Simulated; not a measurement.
## Debugging a calculation of Hf₃N₂

Someone meant to compute Hf₃N₂ with PBEsol, plane waves and PAW and wrote this input.

```yaml
crystal:
  lattice:
    - [1.594030058, 0.9203136831, 7.9652816906]
    - [-1.594030058, 0.9203136831, 7.9652816906]
    - [0.0, -1.8406273662, 7.9652816906]
  atoms:
    - { symbol: Hf, position: [0.999074, 0.999074, 0.999074] }
    - { symbol: Hf, position: [0.776915, 0.776915, 0.776915], spin: 2.0 }
    - { symbol: Hf, position: [0.222894, 0.222894, 0.222894] }
    - { symbol: "N", position: [0.387516, 0.387516, 0.387516] }
    - { symbol: "N", position: [0.502501, 0.502501, 0.502501] }
basis:
  ecutwfc: 420
kpoints:
  mp_grid: { grid: [12, 12, 12] }
hamiltonian:
  xc: pbesol
scf:
  occupations: { method: gaussian, width: 0.1 }
output:
  forces: true
  stress: true
  eigenvalues: true
  populations: true
magnetization:
  spin_polarized: false
```

Command:

```bash
dft run input.yaml --threads 1 --pin off --max-ram 2560MiB --backend cpu --events-out ev --progress --plain --runs-dir out
```

The program printed:

```text
Error: inconsistent input (magnetization.spin_polarized): false but per-atom `spin:`, `per_species`, `initial_magnetization`, `magnetic_field`, or `spin_locking` is set
```

Task: Why did this happen?

Result: The fault is starting moments without spin polarisation. Moments need two spin channels. The cure is the moments removed, as this run is meant to be without spin (a magnetic crystal would need spin polarisation switched on instead).

Mended input, as a difference:

```diff
 crystal:
   atoms:
-    - { symbol: Hf, position: [0.776915, 0.776915, 0.776915], spin: 2.0 }
+    - { symbol: Hf, position: [0.776915, 0.776915, 0.776915] }
-magnetization:
-  spin_polarized: false
```

Result of the mended run: a largest force of 0.286 eV/Å, no gap.

The mended run took 86 s on 1 thread of Arm Neoverse V2, on a shared host, peak memory 0.69 GiB.